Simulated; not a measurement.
## AgAu: band structure with PBEsol

AgAu:

```xyz
2
Lattice="2.9352 0.0000 0.0000 -1.4676 2.5419 0.0000 0.0000 0.0000 4.6969" Properties=species:S:1:pos:R:3 pbc="T T T"
Au    1.4676    0.8473    0.0000
Ag    0.0000    0.0000    2.3485
```

The cell comes from a database or a generator and needn't be the stable form of this composition.

* Program: an electronic-structure code
* Task: band structure
* Functional: PBEsol
* Potentials or basis: built-in PAW
* Cutoff: 420 eV (not typed: the program's choice for these potentials)
* k mesh: 10 × 10 × 6
* Occupations: fermi-dirac, width 0.05 eV
* Spin: spin-orbit coupling, no magnetisation
* Path: [["G", "M", "K", "G", "A", "L", "H", "A"], ["L", "M"], ["K", "H"]]
* Points for each segment of the path: 14

The pressure is -5.8 GPa. The band gap on the k mesh is none (metal or under the smearing width).

Stress tensor (GPa, compression positive):
```
-6.51  0.00  0.00
 0.00 -6.51  0.00
 0.00  0.00 -4.43
```

Levels at the corners of the path, in eV from the Fermi level:
```
point  band 35  band 36  band 37  band 38  band 39  band 40
    Γ    -2.64    -2.64    -2.01    -2.01    -0.48    -0.48
    M    -1.62    -1.62     0.10     0.10     1.43     1.43
    K    -2.26    -2.24     1.84     1.86     3.15     3.21
    Γ    -2.64    -2.64    -2.01    -2.01    -0.48    -0.48
    A    -2.90    -2.90    -2.65    -2.65    -2.17    -2.17
    L    -1.62    -1.62     0.30     0.30     0.83     0.83
    H    -2.15    -2.14     3.61     3.63     3.68     3.78
    A    -2.90    -2.90    -2.65    -2.65    -2.17    -2.17
    L    -1.62    -1.62     0.30     0.30     0.83     0.83
    M    -1.62    -1.62     0.10     0.10     1.43     1.43
    K    -2.26    -2.24     1.84     1.86     3.15     3.21
    H    -2.15    -2.14     3.61     3.63     3.68     3.78
```

It took 13 s on 2 threads of Intel(R) Xeon(R) 6975P-C (Granite Rapids), with other jobs on the host, peak memory 0.61 GiB.

Caveat: the PAW data sets come from PBE, with cores solved anew for the run's functional, which leaves a small shift of forces and pressure.
